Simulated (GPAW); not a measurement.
The system is AlRh.

```
Rh Al
1.0
     2.97732    0.00000    0.00000
     0.00000    2.97732    0.00000
     0.00000    0.00000    2.97732
Rh Al
1 1
Direct
  0.50000 0.50000 0.50000
  0.00000 0.00000 0.00000
```

The cell comes from a database or a generator and needn't be the stable form of this composition.

```yaml
Program: GPAW 26.7.0
Task: relaxation of cell and atoms
Functional: PBEsol
Dispersion: D4
Potentials_or_basis: PAW data sets generated in the run's folder for this functional
Cutoff: 600 eV
Basis: pw
k_mesh: 9 × 9 × 9
Occupations: fermi-dirac, width 0.05 eV
Spin: no spin polarisation
```

At the start: pressure -3.3 GPa; volume 13.20 Å³/atom.

**Question.** Where does the relaxation end?

**Answer.** Over 3 steps the energy falls by 2.1 meV/atom and the volume is 12.99 Å³/atom (-1.6 %); space group Pm-3m (No. 221, to 0.05 Å).

Step by step:
```tsv
step	energy change (eV)	largest force (eV/Å)	pressure (GPa)	volume (Å³)
1	0.0000	0.0000	-3.30	26.39
2	-0.0026	0.0000	-2.09	26.24
3	-0.0042	0.0000	0.04	25.98
```

Final structure:
```cif
data_structure
_symmetry_space_group_name_H-M 'P 1'
_symmetry_Int_Tables_number 1
_cell_length_a 2.9618
_cell_length_b 2.9618
_cell_length_c 2.9618
_cell_angle_alpha 90.000
_cell_angle_beta 90.000
_cell_angle_gamma 90.000
_cell_volume 25.98
loop_
_atom_site_label
_atom_site_type_symbol
_atom_site_fract_x
_atom_site_fract_y
_atom_site_fract_z
_atom_site_occupancy
Rh1 Rh 0.50000 0.50000 0.50000 1
Al1 Al 0.00000 0.00000 0.00000 1
```

Caveat: the real-space grid changes only in steps as the cell moves; pairwise dispersion overbinds metals, which lowers pressure and volume.

Timing: the PBEsol+D4 cell relaxation behind this (2 atoms in its input) took 45 s on one thread of Arm Neoverse V1. The host was shared, so the time is rough.
